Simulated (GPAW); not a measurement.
## NiPt3: equation of state with LDA

Crystal: NiPt3.

```
Pt Ni
1.0
     3.85504    0.00000    0.00000
     0.00000    3.85504    0.00000
     0.00000    0.00000    3.85504
Pt Ni
3 1
Cartesian
  1.9275 1.9275 0.0000
  1.9275 0.0000 1.9275
  0.0000 1.9275 1.9275
  0.0000 0.0000 0.0000
```

The cell comes from a database or a generator and needn't be the stable form of this composition.

| Item | Value |
| --- | --- |
| Program | GPAW 26.7.0 |
| Task | equation of state |
| Functional | LDA |
| Potentials or basis | the program's PAW data sets (release 1.2.1) made for this functional |
| Cutoff | 600 eV |
| Basis | pw |
| k mesh | 6 × 6 × 6 |
| Occupations | fermi-dirac, width 0.05 eV |
| Spin | collinear spin, ferromagnetic start |
| Starting moments | [0.0, 0.0, 0.0, 1.0] μB |
| Maxiter | 150 |
| Eos scales | [0.94, 0.96, 0.98, 1.0, 1.02, 1.04, 1.06] |

| Item | Value |
| --- | --- |
| Equilibrium volume | 13.66 Å³/atom |
| Bulk modulus | 289 GPa |
| Pressure derivative of the bulk modulus | 5.3 |

Energy against volume, from the lowest point:
```csv
volume (Å³/atom),energy (meV/atom)
13.463,2.16
13.750,0.00
14.036,8.24
14.323,25.60
14.609,50.95
14.896,83.28
15.182,121.70
```

It took 5.7 min on 1 thread of AMD EPYC 9R45 96-Core Processor (Zen 5), on a shared host, peak memory 0.6 GiB.

Caveat: the stock nickel data set gives pressures a few GPa off other programs. Spin-orbit coupling is left out, which matters for the levels of Pt.
